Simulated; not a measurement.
# Cu3Pt: the effect of functional

Cu3Pt:

```
Pt Cu
1.0
     3.73457    0.00000    0.00000
     0.00000    3.73457    0.00000
     0.00000    0.00000    3.73457
Pt Cu
1 3
Cartesian
  0.0000 0.0000 0.0000
  1.8673 1.8673 0.0000
  1.8673 0.0000 1.8673
  0.0000 1.8673 1.8673
```

The cell isn't the ideal one: volume scaled by 1.02.

Alike in all runs:

```yaml
Program: an electronic-structure code
Task: single point
Potentials_or_basis: built-in PAW
k_mesh: 7 × 7 × 7
Occupations: fermi-dirac, width 0.05 eV
Spin: no spin polarisation
```

Task: One run gave: pressure -14.9 GPa. Which functional did it use?
A. PBEsol
B. LDA
C. r2SCAN

Result: B.

```tsv
functional	cutoff	pressure (GPa)
LDA	420 eV (not typed: the program's choice for these potentials)	-14.9
PBEsol	420 eV (not typed: the program's choice for these potentials)	-9.2
r2SCAN	500 eV (not typed: the program's choice for these potentials)	-6.7
```

Caveats: the PAW data sets come from PBE, with cores solved anew for the run's functional, which leaves a small shift of forces and pressure.

Runs at the PBE level aren't shown here.

Wall times with 4 atoms in the input: PBEsol single point, 3 s; LDA single point, 3 s; r2SCAN single point, 5.3 s. They ran on one thread of Intel Xeon at 2.3 GHz. Each time covers all that its run computed. The hosts were shared with other jobs. The program was a development build.
